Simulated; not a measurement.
# ZrO2 (P2_1/c): notebook

Aim: see how the results for ZrO2 move with the level of theory and the settings. Levels: PBE, PBEsol, r2SCAN. Tasks: band structure.

All numbers are computed with an electronic-structure code; they aren't measurements. Logs are shortened: lines on timing, memory, paths and dates and some standing lists are left out, and cuts for length are marked.

**Measured values to compare with.**

From “The Role of Oxygen Vacancies in Phase Transition and the Optical Absorption Properties within Nanocrystalline ZrO2”, 2024, pmc:11173411, for a bulk crystal of ZrO2: band gap 5.83 eV (direct).

The runs below are set against these values where they give the same quantity.

## 1. The structure

The structure is monoclinic, space group P2_1/c (No. 14). Conventional cell: a = 5.149 Å, b = 5.202 Å, c = 5.323 Å, α = 90.00°, β = 99.16°, γ = 90.00°. Zr (site symmetry 1) is surrounded by 7 O at 2.05 to 2.27 Å. Around O (site symmetry 1) lie 3 Zr at 2.05 to 2.16 Å. O (site symmetry 1) has 4 Zr at 2.15 to 2.27 Å as nearest neighbours.

## 2. Band structure, PBE

File input.yaml:

```yaml
crystal:
  lattice:
    - [5.1487, 0.0, 0.0]
    - [0.0, 5.2023, 0.0]
    - [-0.8477618041, 0.0, 5.2551587544]
  atoms:
    - { symbol: Zr, position: [0.2762, 0.4603, 0.709] }
    - { symbol: Zr, position: [0.7238, 0.9603, 0.791] }
    - { symbol: Zr, position: [0.7238, 0.5397, 0.291] }
    - { symbol: Zr, position: [0.2762, 0.0397, 0.209] }
    - { symbol: O, position: [0.0694, 0.1685, 0.8463] }
    - { symbol: O, position: [0.9306, 0.6685, 0.6537] }
    - { symbol: O, position: [0.9306, 0.8315, 0.1537] }
    - { symbol: O, position: [0.0694, 0.3315, 0.3463] }
    - { symbol: O, position: [0.449, 0.7441, 0.9792] }
    - { symbol: O, position: [0.551, 0.2441, 0.5208] }
    - { symbol: O, position: [0.551, 0.2559, 0.0208] }
    - { symbol: O, position: [0.449, 0.7559, 0.4792] }
hamiltonian:
  xc: pbe
  pseudopotentials: { kind: paw }
kpoints:
  mp_grid: { grid: [5, 5, 5] }
  band_path:
    path:
      - [[0.0, 0.0, 0.0], [0.0, 0.0, 0.5], [-0.433986103, 0.0, 0.5714582014], [-0.5, 0.0, 0.5], [-0.5, 0.5, 0.5], [-0.566013897, 0.5, 0.4285417986], [-0.5, 0.5, 0.0], [-0.5, 0.0, 0.0], [-0.566013897, 0.0, 0.4285417986]]
      - [[-0.433986103, 0.5, 0.5714582014], [0.0, 0.5, 0.5], [0.0, 0.5, 0.0]]
      - [[0.0, 0.0, 0.5], [0.0, 0.5, 0.5]]
    npoints: 10
scf:
  occupations: { method: fermi_dirac, width: 0.05 }
  n_extra_bands: 30
output:
  forces: true
  stress: true
  eigenvalues: true
  fatbands: true
```

Potentials or basis: built-in PAW.

Started as:

```
dft run input.yaml --threads 4 --pin off --max-ram 11264MiB --backend cpu --events-out ev --progress --plain --runs-dir out
```

Output:

```text
Warning: RAYON_NUM_THREADS=4 ignored (pool sized by the plan → 4); use --threads N
scf.n_extra_bands = 30 over 48 filled bands (N_el = 96.0): the run solves 78 bands
Engine: dft, aarch64-unknown-linux-gnu
Pseudopotentials: kind: paw
Pseudopotential: Zr, paw, valence charge 12, recommended cutoff 420 eV (normal), Zr.paw
Pseudopotential: O, paw, valence charge 6, recommended cutoff 420 eV (normal), O.paw
Functional definition: PBE
  parameter kappa = 0.804
  parameter beta = 0.06672455060314922
  exchange = pbe_x(kappa = kappa, mu = beta*pi^2/3)
  correlation = pbe_c(beta = beta)
Crystal: 12 atoms, lattice volume = 140.760 Å³
Basis set: ecut = 420 eV, 2755 PW (Γ), exchange–correlation on 72×72×72 points (8 copies of the dense FFT grid, shifted against one another)
Bands: 78, of which v1, the nominal top of the filled ones, is band 48 counted from 1 (47 counted from 0)
Symmetry: 4 space group operations
Space group: P21/c (ITA 14), of the structure as read, at distance tolerance 5.2e-5 Å
k-points: 39 of 125
Non-local potential: Zr, projectors of the file, l = 0: 3, l = 1: 2, l = 2: 2, l = 3: 2
Non-local potential: O, projectors of the file, l = 0: 2, l = 1: 2, l = 2: 1
PAW form: soft (Blöchl's): semilocal exchange-correlation on the pseudo side does not see the compensation charge
PAW one-centre angular grid: Zr, 590 points (default); XC on 64 Gauss nodes
PAW one-centre angular grid: O, 110 points (default); XC on 64 Gauss nodes
Initial density: superposition of atomic densities (neutral atoms: chi_scale 0, normalization atom), corrected by the library's trained network
[... 20 lines left out ...]
  E_band       = -362.547906
  E_kinetic    = 2751.792860
  E_local      = -5081.025925  (includes V_loc(G=0)·N_el)
  E_nonlocal   = 685.718371
  E_hartree    = 1706.087218
  E_xc         = -1247.475201
  E_vxc        = -1530.684310  (∫ρ·V_xc dr)
  E_paw        = -13076.002994  (= ΣΔE_a)
  E_vpaw       = -600.546365  (= ΣTr[D̂ρ^β])
  E_aug_tail   = 0.019943  (compensation charges beyond the density's cutoff)
  E_ewald      = -7035.190292
  E_smearing   = -0.000000  (= −TS)
  E_closure    = -0.000000  (closes the sum)
  Σ components = -21296.076019   (vs F -21296.076019, Δ=0.00e0)
--- Forces (eV/Å), atoms counted from 1 ---
  atom   1  Zr     0.00140605    -0.11108041     0.08362004
  atom   2  Zr    -0.00140605    -0.11108041    -0.08362004
  atom   3  Zr    -0.00140605     0.11108041    -0.08362004
  atom   4  Zr     0.00140605     0.11108041     0.08362004
  atom   5  O     -0.04978303     0.01132928    -0.07630374
  atom   6  O      0.04978303     0.01132928     0.07630374
  atom   7  O      0.04978303    -0.01132928     0.07630374
  atom   8  O     -0.04978303    -0.01132928    -0.07630374
  atom   9  O     -0.03213394    -0.11193893    -0.03163978
  atom  10  O      0.03213394    -0.11193893     0.03163978
  atom  11  O      0.03213394     0.11193893     0.03163978
  atom  12  O     -0.03213394     0.11193893    -0.03163978
  max |Σ_I F_I| component: 4.16e-17 eV/Å
--- Stress (GPa, compression-positive) ---
        4.788634       0.000000      -0.341682
        0.000000       5.279188       0.000000
       -0.341683       0.000000       4.679256
  P = ⅓ Tr σ = 4.9157 GPa (49.157 kbar)
--- Band table (eV; the first three rows and the last of 39) ---
  k-point 0: bands = ["-37.0017", "-36.9398", "-36.9315", "-36.9314", "-15.6521", "-15.5924", "-15.5845", "-15.2419", "-15.1592", "-15.1026", "-15.0444", "-15.0121", "-14.9747", "-14.9405", "-14.8989", "-14.8223", "-7.0898", "-6.1141", "-5.9509", "-5.8598", "-5.2915", "-5.2137", "-5.0011", "-4.8969", "5.5040", "5.5081", "5.9611", "6.1083", "6.1112", "6.4594", "7.3044", "7.4624", "7.7360", "7.9303", "7.9831", "8.0420", "8.6404", "8.6847", "8.7334", "8.7794", "8.8886", "9.3322", "9.4251", "9.7110", "9.9315", "10.0267", "10.3110", "10.5254", "14.5626", "14.9054", "15.1821", "15.4521", "15.5348", "15.9325", "16.0276", "16.3364", "16.3863", "16.9143", "16.9967", "17.0581", "17.3380", "17.4907", "17.8531", "18.5934", "18.6126", "18.9238", "19.6630", "19.8510", "20.2801", "22.5849", "22.8683", "22.9813", "23.7951", "23.9917", "24.9402", "25.0579", "25.3289", "25.5348"]
  k-point 1: bands = ["-36.9957", "-36.9450", "-36.9321", "-36.9316", "-15.6152", "-15.5568", "-15.5266", "-15.2839", "-15.2168", "-15.0702", "-15.0409", "-15.0342", "-14.9797", "-14.9390", "-14.9079", "-14.8827", "-6.9322", "-6.0675", "-5.9341", "-5.8376", "-5.3460", "-5.2770", "-5.0876", "-4.9401", "5.5984", "5.6966", "6.0470", "6.2043", "6.3656", "6.5939", "7.1728", "7.4225", "7.5631", "7.8213", "7.9737", "8.1668", "8.3129", "8.5579", "8.6277", "8.9052", "8.9934", "9.1434", "9.3427", "9.7047", "9.8477", "9.9815", "10.1902", "10.3721", "14.6101", "14.9125", "14.9929", "15.4196", "15.7626", "15.9385", "16.2195", "16.3005", "16.5339", "16.6661", "17.0754", "17.4426", "17.4497", "17.6920", "17.8693", "18.5569", "18.5839", "19.0026", "19.4552", "19.8950", "20.1798", "21.6776", "23.0471", "23.2966", "24.0289", "24.0721", "24.7494", "25.3371", "25.5604", "25.6682"]
  k-point 2: bands = ["-36.9799", "-36.9604", "-36.9322", "-36.9319", "-15.5111", "-15.4702", "-15.4078", "-15.3556", "-15.3256", "-15.1522", "-15.0245", "-15.0136", "-15.0030", "-14.9740", "-14.9338", "-14.9275", "-6.5281", "-6.0634", "-5.9593", "-5.8952", "-5.3698", "-5.2662", "-5.2620", "-5.0851", "5.8656", "6.0958", "6.2220", "6.4263", "6.8705", "6.8911", "7.0379", "7.0854", "7.1859", "7.7826", "7.8223", "7.9401", "8.0730", "8.4143", "8.4670", "8.9036", "8.9409", "9.1553", "9.2206", "9.6371", "9.8113", "9.8697", "10.0088", "10.1282", "14.7173", "14.8508", "15.0039", "15.1695", "15.9668", "15.9803", "16.4289", "16.4807", "16.5499", "16.5896", "17.1873", "17.3864", "18.0200", "18.0440", "18.2112", "18.4885", "18.5369", "18.9712", "19.3575", "19.8986", "20.0493", "20.4447", "23.3073", "23.7053", "23.9642", "24.4654", "24.5838", "25.1246", "25.7667", "26.0183"]
  k-point 38: bands = ["-36.9696", "-36.9594", "-36.9393", "-36.9358", "-15.5878", "-15.5535", "-15.4830", "-15.4162", "-15.2151", "-15.1142", "-15.0424", "-15.0050", "-14.9548", "-14.9361", "-14.9039", "-14.8812", "-6.4443", "-6.2139", "-5.9677", "-5.9171", "-5.3697", "-5.3324", "-5.0862", "-5.0659", "6.0468", "6.1978", "6.4123", "6.4356", "6.5725", "6.8077", "6.9650", "7.0047", "7.4112", "7.7593", "7.9036", "8.2054", "8.2597", "8.3301", "8.6784", "8.9135", "8.9827", "9.2421", "9.3224", "9.3428", "9.5983", "9.6595", "9.7722", "9.8914", "14.6853", "14.8129", "15.0787", "15.3109", "15.7694", "15.8214", "15.9561", "16.0881", "16.3284", "16.5328", "17.1031", "17.3699", "17.6807", "17.7585", "18.4175", "18.8831", "19.0946", "19.3148", "19.6704", "19.8735", "20.7280", "21.3726", "21.7371", "22.1465", "23.4530", "23.7066", "24.3761", "24.7588", "26.4463", "26.6465"]
```

bands.tsv:

```text
[... 137 lines left out ...]
```

It took 19 s on 4 threads of Arm Neoverse V2, shared host; peak memory 0.88 GiB.

Results:

```yaml
Free_energy: -21296.0760 eV
Pressure: 4.9 GPa
Largest_force: 0.139 eV/Å
Band_gap_on_the_k_mesh: 3.69 eV, indirect (least direct gap 3.75 eV)
Band_gap_along_the_path: 3.67 eV, indirect (least direct gap 3.72 eV)
```

Forces in eV/Å, atoms in the order of the input:
```
Zr   0.001 -0.111  0.084
Zr  -0.001 -0.111 -0.084
Zr  -0.001  0.111 -0.084
Zr   0.001  0.111  0.084
O   -0.050  0.011 -0.076
O    0.050  0.011  0.076
O    0.050 -0.011  0.076
O   -0.050 -0.011 -0.076
O   -0.032 -0.112 -0.032
O    0.032 -0.112  0.032
O    0.032  0.112  0.032
O   -0.032  0.112 -0.032
```

Stress tensor (GPa, compression positive):
```
 4.79  0.00 -0.34
 0.00  5.28  0.00
-0.34  0.00  4.68
```

Levels at the corners of the path, in eV from the valence-band top:
```
point  band 45  band 46  band 47  band 48  band 49  band 50  band 51  band 52
    Γ    -0.59    -0.50    -0.21     0.00     4.04     4.38     4.66     4.93
    Y    -0.75    -0.75    -0.46    -0.46     4.26     4.26     4.54     4.54
    H    -0.99    -0.72    -0.62    -0.33     3.80     3.96     4.84     4.90
    C    -0.93    -0.93    -0.47    -0.47     3.86     3.86     4.90     4.90
    E    -1.00    -1.00    -0.69    -0.69     4.10     4.10     4.63     4.63
   M1    -0.99    -0.99    -0.67    -0.67     4.11     4.11     4.66     4.66
    A    -0.93    -0.93    -0.56    -0.56     4.30     4.30     4.63     4.63
    X    -0.71    -0.55    -0.41    -0.07     3.67     4.54     4.58     4.76
   H1    -0.99    -0.72    -0.62    -0.33     3.80     3.96     4.84     4.90
    M    -0.99    -0.99    -0.67    -0.67     4.11     4.11     4.66     4.66
    D    -0.88    -0.88    -0.64    -0.64     4.37     4.37     4.52     4.52
    Z    -0.82    -0.82    -0.43    -0.43     4.52     4.52     4.90     4.90
    Y    -0.75    -0.75    -0.46    -0.46     4.26     4.26     4.54     4.54
    D    -0.88    -0.88    -0.64    -0.64     4.37     4.37     4.52     4.52
```

Caveat: the pressure holds a Pulay correction of +0.7 GPa for the finite cutoff.

## 3. Band structure, PBEsol, spin-orbit coupling, no magnetisation

Edit input.yaml of step 2 so:

```diff
@@ -19,4 +19,7 @@
 hamiltonian:
-  xc: pbe
-  pseudopotentials: { kind: paw }
+  xc: pbesol
+  pseudopotentials: { kind: paw_fr }
+magnetization:
+  noncollinear: true
+  spin_orbit: true
 kpoints:
@@ -36,2 +39,2 @@
   eigenvalues: true
-  fatbands: true
+  fatbands: false
```

Potentials or basis: built-in PAW.

Started as:

```
dft run input.yaml --threads 4 --pin off --max-ram 11264MiB --backend cpu --events-out ev --progress --plain --runs-dir out
```

Wall time 2.5 min (4 threads of Arm Neoverse V2, shared host); peak memory 2.5 GiB.

Results (log left out):

| Item | Value |
| --- | --- |
| Free energy | -21026.4286 eV |
| Pressure | -1.8 GPa |
| Largest force | 0.155 eV/Å |
| Band gap on the k mesh | 3.62 eV, indirect (least direct gap 3.67 eV) |
| Band gap along the path | 3.60 eV, indirect (least direct gap 3.65 eV) |

Forces in eV/Å, atoms in the order of the input:
```
Zr   0.008 -0.149  0.040
Zr  -0.008 -0.149 -0.040
Zr  -0.008  0.149 -0.040
Zr   0.008  0.149  0.040
O   -0.037 -0.007 -0.018
O    0.037 -0.007  0.018
O    0.037  0.007  0.018
O   -0.037  0.007 -0.018
O    0.036 -0.101 -0.028
O   -0.036 -0.101  0.028
O   -0.036  0.101  0.028
O    0.036  0.101 -0.028
```

Stress tensor (GPa, compression positive):
```
-1.93  0.00 -0.71
 0.00 -1.40  0.00
-0.71  0.00 -2.07
```

Levels at the corners of the path, in eV from the valence-band top:
| point | band 94 | band 95 | band 96 | band 97 | band 98 | band 99 |
| --- | --- | --- | --- | --- | --- | --- |
| Γ | -0.21 | 0.00 | 0.00 | 3.97 | 3.97 | 4.33 |
| Y | -0.46 | -0.46 | -0.46 | 4.21 | 4.21 | 4.21 |
| H | -0.63 | -0.34 | -0.34 | 3.73 | 3.73 | 3.89 |
| C | -0.48 | -0.48 | -0.48 | 3.80 | 3.80 | 3.80 |
| E | -0.71 | -0.68 | -0.68 | 4.03 | 4.03 | 4.04 |
| M1 | -0.69 | -0.67 | -0.67 | 4.04 | 4.04 | 4.05 |
| A | -0.57 | -0.57 | -0.57 | 4.24 | 4.24 | 4.24 |
| X | -0.42 | -0.07 | -0.07 | 3.60 | 3.60 | 4.49 |
| H1 | -0.63 | -0.34 | -0.34 | 3.73 | 3.73 | 3.89 |
| M | -0.69 | -0.67 | -0.67 | 4.04 | 4.04 | 4.05 |
| D | -0.65 | -0.63 | -0.63 | 4.30 | 4.30 | 4.32 |
| Z | -0.43 | -0.43 | -0.43 | 4.46 | 4.46 | 4.46 |
| Y | -0.46 | -0.46 | -0.46 | 4.21 | 4.21 | 4.21 |
| D | -0.65 | -0.63 | -0.63 | 4.30 | 4.30 | 4.32 |

Caveat: the pressure holds a Pulay correction of +0.7 GPa for the finite cutoff; the PAW data sets come from PBE, with cores solved anew for the run's functional, which leaves a small shift of forces and pressure.

## 4. Band structure, r2SCAN

Edit input.yaml of step 3 so:

```diff
@@ -19,7 +19,4 @@
 hamiltonian:
-  xc: pbesol
-  pseudopotentials: { kind: paw_fr }
-magnetization:
-  noncollinear: true
-  spin_orbit: true
+  xc: r2scan
+  pseudopotentials: { kind: paw }
 kpoints:
```

Started as:

```
dft run input.yaml --threads 4 --pin off --max-ram 11264MiB --backend cpu --events-out ev --progress --plain --runs-dir out
```

It took 25 s on 4 threads of Arm Neoverse V2, shared host; peak memory 1.2 GiB.

It converged, with:

* Free energy: -21352.9007 eV
* Pressure: 1.4 GPa
* Largest force: 0.119 eV/Å
* Band gap on the k mesh: 4.18 eV, indirect (least direct gap 4.23 eV)
* Band gap along the path: 4.17 eV, indirect (least direct gap 4.21 eV)

Forces on the atoms (eV/Å):
```
Zr  -0.053 -0.090  0.056
Zr   0.053 -0.090 -0.056
Zr   0.053  0.090 -0.056
Zr  -0.053  0.090  0.056
O   -0.029  0.002 -0.044
O    0.029  0.002  0.044
O    0.029 -0.002  0.044
O   -0.029 -0.002 -0.044
O    0.006 -0.108 -0.035
O   -0.006 -0.108  0.035
O   -0.006  0.108  0.035
O    0.006  0.108 -0.035
```

Stress tensor (GPa, compression positive):
```
 1.23  0.00 -0.35
 0.00  1.78  0.00
-0.35  0.00  1.23
```

Levels at the corners of the path, in eV from the valence-band top:
```tsv
point	band 45	band 46	band 47	band 48	band 49	band 50	band 51	band 52
Γ	-0.61	-0.52	-0.23	0.00	4.53	4.90	5.15	5.44
Y	-0.78	-0.78	-0.47	-0.47	4.74	4.74	5.06	5.06
H	-1.02	-0.73	-0.63	-0.34	4.28	4.44	5.35	5.42
C	-0.95	-0.95	-0.48	-0.48	4.35	4.35	5.41	5.41
E	-1.02	-1.02	-0.70	-0.70	4.59	4.59	5.13	5.13
M1	-1.01	-1.01	-0.69	-0.69	4.60	4.60	5.16	5.16
A	-0.96	-0.96	-0.58	-0.58	4.78	4.78	5.13	5.13
X	-0.74	-0.56	-0.42	-0.07	4.17	5.05	5.10	5.28
H1	-1.02	-0.73	-0.63	-0.34	4.28	4.44	5.35	5.42
M	-1.01	-1.01	-0.69	-0.69	4.60	4.60	5.16	5.16
D	-0.90	-0.90	-0.66	-0.66	4.86	4.86	5.02	5.02
Z	-0.82	-0.82	-0.44	-0.44	5.02	5.02	5.41	5.41
Y	-0.78	-0.78	-0.47	-0.47	4.74	4.74	5.06	5.06
D	-0.90	-0.90	-0.66	-0.66	4.86	4.86	5.02	5.02
```

Caveat: the PAW data sets come from PBE, with cores solved anew for the run's functional, which leaves a small shift of forces and pressure.

(Continued in part 2 of 2.)
